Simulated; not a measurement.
Crystal: YSi.

```
Y Si
1.0
     2.14330   -5.28377    0.00000
     2.14330    5.28377    0.00000
     0.00000    0.00000    3.83365
Y Si
2 2
Direct
  0.85937 0.14063 0.25000
  0.14063 0.85937 0.75000
  0.57552 0.42448 0.25000
  0.42448 0.57552 0.75000
```

The cell is a database's computed one.

| Item | Value |
| --- | --- |
| Program | unnamed code |
| Task | relaxation of cell and atoms |
| Functional | LDA |
| Potentials or basis | built-in PAW |
| Cutoff | 420 eV (not typed: the program's choice for these potentials) |
| k mesh | 7 × 7 × 7 |
| Occupations | fermi-dirac, width 0.05 eV |
| Spin | no spin polarisation |
| Hubbard terms | Y d U = 8 eV |

At the start: volume 21.71 Å³/atom.

**Question.** How do energy, volume and symmetry change on relaxing?

**Answer.** It ends after 11 steps and the volume is 25.48 Å³/atom (+17.4 %); space group Cmcm (No. 63, to 0.05 Å).

Step by step:
```csv
step,energy change (eV),largest force (eV/Å),volume (Å³)
1,0.0000,0.4081,86.83
2,-0.1825,0.4238,98.58
3,-0.2296,0.2674,97.38
4,-0.2914,0.0865,96.13
5,-0.3260,0.0828,99.24
6,-0.3361,0.0255,102.12
7,-0.3378,0.0118,101.85
8,-0.3379,0.0013,101.81
9,-0.3433,0.0015,101.81
10,-0.3434,0.0036,101.94
11,-0.3434,0.0036,101.94
```

Final structure:
```
Y Si
1.0
     2.09758   -5.75001    0.00000
     2.09758    5.75001    0.00000
     0.00000    0.00000    4.22592
Y Si
2 2
Direct
  0.86569 0.13431 0.25000
  0.13431 0.86569 0.75000
  0.59147 0.40853 0.25000
  0.40853 0.59147 0.75000
```

Caveat: the volume moved by over 15 %; the plane-wave basis is chosen anew once the cell has moved, so the energies of steps on either side of that aren't comparable; the PAW data sets come from PBE, with cores solved anew for the run's functional, which leaves a small shift of forces and pressure; the U is typed as a test and isn't derived for this compound.

The LDA+U cell relaxation behind this (4 atoms in its input) took 34 s of wall time on 2 threads of Arm Neoverse V2, with a peak memory of 0.54 GiB. Command: `dft run input.yaml --threads 2 --pin off --max-ram 5120MiB --backend cpu --events-out ev --progress --plain --runs-dir out`. The host was shared, and the program was a development build.
